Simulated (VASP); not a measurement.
# InP: convergence, energy and pressure at two fixed cells

InP, R3m (no. 160), 2 atoms in the cell. PBE+rVV10L; PAW potentials In_d, P (PBE set). VASP 6.6.1.

Wanted: energy difference within 1 meV/atom; pressure within 0.1 GPa; forces within 0.005 eV/Å; gap on the mesh within 0.01 eV.

Second cell: the displaced cell, volume scaled by 1.03.

The series start from ENCUT (eV): 520; k mesh: 6 x 6 x 6; PREC and ADDGRID: Accurate; LASPH: yes; EDIFF (eV): 1e-7; ALGO and mixing: Normal; LREAL: no; GGA_COMPAT: no. Each series keeps the choices made before it, and each single choice may use up half of a tolerance. Times cover all steps of a run.

## ENCUT (eV)

| ENCUT (eV) | Energy difference (meV/atom) | Pressure (GPa) | Forces, largest deviation (eV/Å) | Gap on the mesh (eV) |
|---|---|---|---|---|
| 300 | -6.9 | 2.13 | 0.0001 | 0.618 |
| 350 | -6.8 | 2.21 | 0.0002 | 0.620 |
| 400 | -6.8 | 2.44 | 0.0002 | 0.621 |
| 450 | -6.8 | 2.48 | 0.0002 | 0.621 |
| 520 | -6.8 | 2.44 | 0.0001 | 0.621 |
| 600 | -6.8 | 2.48 | 0.0000 | 0.621 |
| 700 | -6.8 | 2.49 | 0.0000 | 0.621 |
| 800 (reference) | -6.8 | 2.48 | 0.0000 | 0.621 |

Chosen: 400, the loosest value from which every tighter one stays within half of the tolerance.

## k mesh

| k mesh | Energy difference (meV/atom) | Pressure (GPa) | Forces, largest deviation (eV/Å) | Gap on the mesh (eV) |
|---|---|---|---|---|
| 4 x 4 x 4 | -7.6 | 2.64 | 0.0028 | 0.607 |
| 6 x 6 x 6 | -6.8 | 2.44 | 0.0005 | 0.621 |
| 8 x 8 x 8 | -6.8 | 2.43 | 0.0001 | 0.623 |
| 10 x 10 x 10 (reference) | -6.9 | 2.44 | 0.0000 | 0.624 |

Chosen: 6 x 6 x 6.

## PREC and ADDGRID

| PREC and ADDGRID | Energy difference (meV/atom) | Pressure (GPa) | Forces, largest deviation (eV/Å) | Gap on the mesh (eV) |
|---|---|---|---|---|
| Low | -7.2 | 2.50 | 0.0012 | 0.621 |
| Normal | -6.8 | 2.44 | 0.0000 | 0.621 |
| Accurate | -6.8 | 2.44 | 0.0000 | 0.621 |
| Accurate, ADDGRID (reference) | -6.8 | 2.44 | 0.0000 | 0.621 |

Chosen: Normal.

## LASPH

| LASPH | Energy difference (meV/atom) | Pressure (GPa) | Forces, largest deviation (eV/Å) | Gap on the mesh (eV) |
|---|---|---|---|---|
| no | -6.9 | 2.45 | 0.0003 | 0.620 |
| yes (reference) | -6.8 | 2.44 | 0.0000 | 0.621 |

Chosen: no.

## EDIFF (eV)

| EDIFF (eV) | Energy difference (meV/atom) | Pressure (GPa) | Forces, largest deviation (eV/Å) | Gap on the mesh (eV) |
|---|---|---|---|---|
| 0.0001 | -6.9 | 2.72 | 0.0003 | 0.618 |
| 1e-5 | -6.9 | 2.44 | 0.0000 | 0.620 |
| 1e-6 | -6.9 | 2.45 | 0.0000 | 0.620 |
| 1e-7 | -6.9 | 2.45 | 0.0000 | 0.620 |
| 1e-8 (reference) | -6.9 | 2.45 | 0.0000 | 0.620 |

Chosen: 1e-5.

## ALGO and mixing

| ALGO and mixing | Energy difference (meV/atom) | Pressure (GPa) | Forces, largest deviation (eV/Å) | Gap on the mesh (eV) |
|---|---|---|---|---|
| Normal | -6.9 | 2.44 | 0.0000 | 0.620 |
| Fast | -6.9 | 2.45 | 0.0003 | 0.621 |
| All | -6.9 | 2.60 | 0.0001 | 0.620 |
| Damped, TIME 0.4 | -6.9 | 2.44 | 0.0000 | 0.620 |

Chosen: Normal.

All of these runs have EDIFF = 1e-5, as chosen above, so part of the differences may be unfinished self-consistency or another electronic state.

## LREAL

| LREAL | Energy difference (meV/atom) | Pressure (GPa) | Forces, largest deviation (eV/Å) | Gap on the mesh (eV) |
|---|---|---|---|---|
| no | -6.9 | 2.44 | 0.0000 | 0.620 |
| Auto | -6.8 | 2.28 | 0.0001 | 0.620 |

Chosen: no.

## GGA_COMPAT

| GGA_COMPAT | Energy difference (meV/atom) | Pressure (GPa) | Forces, largest deviation (eV/Å) | Gap on the mesh (eV) |
|---|---|---|---|---|
| no | -6.9 | 2.44 | 0.0000 | 0.620 |
| yes | -6.9 | 2.44 | 0.0000 | 0.620 |

Chosen: no.

## All choices together

| Input | Energy difference (meV/atom) | Pressure (GPa) | Forces, largest deviation (eV/Å) | Gap on the mesh (eV) |
|---|---|---|---|---|
| program defaults, coarse mesh (naive) | -8.2 | 2.74 | 0.0028 | 0.598 |
| chosen settings | -6.9 | 2.44 | 0.0010 | 0.620 |
| reference settings throughout | -6.8 | 2.49 | 0.0000 | 0.624 |

The tolerance is met.

The naive input against the chosen one: 4 × 4 × 4 k points instead of 6 × 6 × 6; PREC left to the program instead of Normal; ENCUT left to the program instead of 400; EDIFF left to the program instead of 1e-5; ISMEAR left to the program instead of 0; SIGMA left to the program instead of 0.02; LASPH left to the program instead of no; GGA_COMPAT left to the program instead of no.

Values of the reference run: Forces: 0.2578, 0.2578, 0.2578, -0.2578, -0.2578, -0.2578 eV/Å.

## The input

INCAR:
```
SYSTEM = InP
ALGO = Normal
BPARAM = 10
CPARAM = 0.0093
EDIFF = 1E-5
ENCUT = 400
GGA = PE
GGA_COMPAT = .False.
ISIF = 2
ISMEAR = 0
IVDW_NL = 2
KPAR = 4
LASPH = .False.
LCHARG = .False.
LREAL = .False.
LUSE_VDW = .True.
LWAVE = .False.
NBANDS = 16
NELM = 150
PREC = Normal
SIGMA = 0.02
```

KPOINTS:
```
Automatic mesh
0
Gamma
  6 6 6
  0 0 0
```

POSCAR.step1:
```
InP
1.0
    0.0000000000      2.9595167386      2.9595167386
    2.9595167386      0.0000000000      2.9595167386
    2.9595167386      2.9595167386      0.0000000000
In P
1 1
Direct
    0.0000000000      0.0000000000      0.0000000000
    0.7549253600      0.7549253600      0.7549253600
```

POSCAR.step2:
```
InP
1.0
    0.0000000000      2.9305000000      2.9305000000
    2.9305000000      0.0000000000      2.9305000000
    2.9305000000      2.9305000000      0.0000000000
In P
1 1
Direct
    0.0000000000      0.0000000000      0.0000000000
    0.7549253600      0.7549253600      0.7549253600
```

Commands (each step's output is kept before the next begins):
```
cat potpaw_PBE.64/In_d/POTCAR potpaw_PBE.64/P/POTCAR > POTCAR
cp POSCAR.step1 POSCAR
mpirun -np 4 vasp_std > vasp.out
rm WAVECAR CHG
cp POSCAR.step2 POSCAR
mpirun -np 4 vasp_std > vasp.out
```

Limits: Spin-orbit coupling is left out, and with elements this heavy it changes the gap; one atom is displaced by 0.05 Å on purpose; pressure, forces and gap belong to that cell (POSCAR.step2), and the energy difference is that of POSCAR.step1 less this one; the gap is that of the mesh's own k points, so odd and even meshes can disagree.

The chosen input took VASP 6.6.1 15 s on 4 cores (Intel Xeon Platinum 8488C (Sapphire Rapids)), a shared host.

## An input that fails: LUSE_VDW

VASP's message: XC_FOCK_READER: LUSE_VDW needs to be set to .TRUE. for using nonlocal van der Waals functionals.

Changes against the starting input:
```
- LUSE_VDW = True
```
